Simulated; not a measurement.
What moves the pressure of CaSe?

```
CELL_PARAMETERS angstrom
0.00000 2.95600 2.95600
2.95600 0.00000 2.95600
2.95600 2.95600 0.00000
ATOMIC_POSITIONS crystal
Ca 0.00000 0.00000 0.00000
Se 0.50000 0.50000 0.50000
```

Atom numbers follow the list: Ca1, Se2.

The cell is COD entry 1010880, as deposited and not checked against the literature; nothing was relaxed. It is an old determination, and later ones may differ.

Theory: DFT, PBE, all-electron LAPW, scalar-relativistic.

Numerical set-up: a Γ-centred 7×7×7 k mesh, Fermi–Dirac smearing of 0.01 eV, basis error target 1 meV/atom, no spin polarisation.

In this reference run the pressure is 1.2 GPa (positive in compression). Each change below is made alone, on the same k mesh, with fractional coordinates held unless an atom is moved; x, y and z are the Cartesian axes.

Q: Order the changes by the shift of the pressure, most negative first.
A. functional pbesol
B. volume scaled by 0.975
C. spin-orbit coupling on
D. functional lda
E. functional r2scan
F. volume scaled by 1.025

A: D (-4.3 GPa), A (-2.3 GPa), F (-1.2 GPa), E (-0.6 GPa), C (0.0 GPa), B (+1.4 GPa).

Cost: 7 timed runs behind this (inputs of 2 atoms) took 4 to 42 s of wall time each (median 5.2 s), on one thread (processor not recorded). The program was a development build.
